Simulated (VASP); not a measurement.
KMnF3:

```xyz
5
Lattice="4.1893 0.0000 0.0000 0.0000 4.1893 0.0000 0.0000 0.0000 4.1893" Properties=species:S:1:pos:R:3 pbc="T T T"
Mn    0.0000    0.0000    0.0000
K     2.0947    2.0947    2.0947
F     0.0000    0.0000    2.0947
F     0.0000    2.0947    0.0000
F     2.0947    0.0000    0.0000
```

Base run:

- Program: VASP 6.6.1
- Functional: PBE0
- Potentials or basis: VASP PAW PBE potentials, release 64 (Mn_pv, K_sv, F)
- Cutoff: 520 eV
- k mesh: 4 × 4 × 4
- Occupations: gaussian, width 0.02 eV
- Spin: collinear spin, ferromagnetic start
- Starting moments: [4.0, 0.0, 0.0, 0.0, 0.0] μB

Its results: band gap on the k mesh 4.48 eV, indirect (least direct gap 6.77 eV); pressure 1.5 GPa; net moment 5.00 μB per cell; site moments Mn +4.65; K -0.00; F +0.06 μB.

The run is repeated on the same cell with these changes: functional from PBE0 to HSE03. What comes out?

Band gap on the k mesh 3.45 eV, indirect (least direct gap 5.65 eV); pressure 1.6 GPa; net moment 5.00 μB per cell; site moments Mn +4.65; K -0.00; F +0.06 μB.

Caveats: the PAW data sets were made with another functional, which shifts forces and pressure a little; a cell with one magnetic atom can't hold antiferromagnetic order, which such compounds often take.

Wall times with 5 atoms in the input: PBE0 band structure, 80 min; HSE03 band structure, 94 min. They ran on 4 MPI ranks of Intel Xeon Platinum 8488C (Sapphire Rapids). Launch command: `mpirun -np 4 vasp_std > vasp.out`. Each time covers all that its run computed. The hosts were shared with other jobs.
